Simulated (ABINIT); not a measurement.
Write the native input for ABINIT 10.8.3 (patched build) that does the following.

```
Task                                            : single point
Functional                                      : PBEsol
Potentials or basis                             : JTH PAW PBE v2.0
Cutoff                                          : 626 eV
k mesh                                          : 13 × 13 × 13
Occupations                                     : fermi-dirac, width 0.05 eV
Spin                                            : no spin polarisation
Fine-grid cutoff                                : 1224.51 eV
Exchange and correlation inside the PAW spheres : full angular mesh (pawxcdev 0, this build's default; the released program takes 1)
```

Li2O:

```
CELL_PARAMETERS angstrom
0.00000 2.32685 2.32685
2.32685 0.00000 2.32685
2.32685 2.32685 0.00000
ATOMIC_POSITIONS crystal
O 0.00000 0.00000 0.00000
Li 0.25000 0.25000 0.25000
Li 0.75000 0.75000 0.75000
```

The cell comes from a database or a generator and needn't be the stable form of this composition.

The input as run:

run.abi

```
# Pseudopotentials
pp_dirpath "./"
pseudos "O.GGA_PBE-JTH.xml, Li.GGA_PBE-JTH.xml"

# Structure
acell 3*1.0 Angstrom
rprim
     0.0000000000     2.3268543819     2.3268543819
     2.3268543819     0.0000000000     2.3268543819
     2.3268543819     2.3268543819     0.0000000000
ntypat 2
znucl 8 3
natom 3
typat 1 2 2
xred
     0.0000000000     0.0000000000     0.0000000000
     0.2500000000     0.2500000000     0.2500000000
     0.7500000000     0.7500000000     0.7500000000

# Plane-wave basis
ecut 23.0
pawecutdg 45.0

# k points
kptopt 1
ngkpt 13 13 13
nshiftk 1
shiftk 0.0 0.0 0.0

# Exchange and correlation
ixc -116133

# Bands and occupations
nband 10
occopt 3
tsmear 0.05 eV

# SCF cycle
nstep 100
tolvrs 1.0e-9

# Output
iomode 3
prtwf 0
prtden 0
prteig 0
prtebands 0
enunit 2
```

Potentials or basis: JTH PAW PBE v2.0.

Run with:

```console
$ abinit run.abi > log 2>&1
```

It gave:

```yaml
Pressure: -4.0 GPa
Band_gap_on_the_k_mesh: 4.83 eV, indirect (least direct gap 4.98 eV)
Valence_electrons_inside_the_program's_atomic_spheres: O 4.51; Li 2.13
```

Caveat: the PAW data sets were made with another functional, which shifts forces and pressure a little; an odd mesh through Γ misses points on the zone boundary, where band edges often lie.

Run time: 37 s on 1 thread of Arm Neoverse V1 (shared host), peak memory 0.11 GiB.
